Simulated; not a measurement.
A run of the program is set up as follows.

File input.yaml:

```yaml
crystal:
  lattice:
    - [1.4407811828, 0.8318354037, 5.0020960731]
    - [-1.4407811828, 0.8318354037, 5.0020960731]
    - [0.0, -1.6636708075, 5.0020960731]
  atoms:
    - { symbol: Mo, position: [0.75710852, 0.75710852, 0.75710852] }
    - { symbol: Mo, position: [0.24289148, 0.24289148, 0.24289148] }
    - { symbol: "N", position: [0.0, 0.0, 0.0] }
kpoints:
  mp_grid: { grid: [11, 11, 11] }
scf:
  occupations: { method: fermi_dirac, width: 0.05 }
hamiltonian:
  xc: pbesol
  pseudopotentials: { kind: all_electron, lapw: { basis_error: 0.002 } }
  hubbard:
    sites: [{ species: Mo, l: d, u_eff: 2 }]
    double_counting: fll
    projectors: ortho-atomic
output:
  forces: true
  stress: true
  eigenvalues: true
  dos: { projected: false, de: 0.1, e_range: [-20, 10] }
  hubbard: {}
```

Potentials or basis: all-electron LAPW, scalar-relativistic.

Launch:

```console
$ dft run input.yaml --threads 2 --pin off --max-ram 8192MiB --backend cpu --events-out ev --progress --plain --runs-dir out
```

(1) Estimate the largest force.

(2) Predict the band gap on the k mesh.

(3) What does it give for the pressure?

Answers

(1) 0.233 eV/Å.

(2) none (metal or under the smearing width).

(3) -6.9 GPa.

Caveat: U without spin polarisation on a metal has little footing.

Timing: the run behind this (3 atoms in its input) took 48 s of wall time on 2 threads of Arm Neoverse V1, with a peak memory of 0.83 GiB. The host was shared, so the time is rough. The program was a development build.
